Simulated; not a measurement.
Set up this calculation, as the native input.

* Task: single point
* Functional: PBEsol
* Potentials or basis: built-in PAW
* Cutoff: 420 eV (not typed: the program's choice for these potentials)
* k mesh: 9 × 9 × 7
* Occupations: fermi-dirac, width 0.05 eV
* Spin: collinear spin, ferromagnetic start
* Starting moments: [0.0, 4.0] μB

MnPt:

```
Pt Mn
1.0
     2.83000    0.00000    0.00000
     0.00000    2.83000    0.00000
     0.00000    0.00000    3.66000
Pt Mn
1 1
Direct
  0.50000 0.50000 0.50000
  0.00000 0.00000 0.00000
```

The input as run:

input.yaml

```yaml
crystal:
  lattice:
    - [2.83, 0.0, 0.0]
    - [0.0, 2.83, 0.0]
    - [0.0, 0.0, 3.66]
  atoms:
    - { symbol: Pt, position: [0.5, 0.5, 0.5] }
    - { symbol: Mn, position: [0.0, 0.0, 0.0], spin: 4.0 }
hamiltonian:
  xc: pbesol
  pseudopotentials: { kind: paw }
magnetization:
  spin_polarized: true
kpoints:
  mp_grid: { grid: [9, 9, 7] }
scf:
  occupations: { method: fermi_dirac, width: 0.05 }
output:
  forces: true
  stress: true
  eigenvalues: true
  write_density: true
  write_potential: true
  elf: true
  volumetric_format: npy
```

Potentials or basis: built-in PAW.

The run is started by

```console
$ dft run input.yaml --threads 2 --pin off --max-ram 5632MiB --backend cpu --events-out ev --progress --plain --runs-dir out
```

It gave:

```
Pressure               : -4.1 GPa
Band gap on the k mesh : none (metal or under the smearing width)
Net moment             : 4.13 μB per cell
Absolute moment        : 4.22 μB per cell
Site moments           : Pt +0.36; Mn +3.70 μB
```

Caveat: the PAW data sets come from PBE, with cores solved anew for the run's functional, which leaves a small shift of forces and pressure.

Run time: 4.8 s on 2 threads of Arm Neoverse V1, on a shared host, peak memory 0.36 GiB.
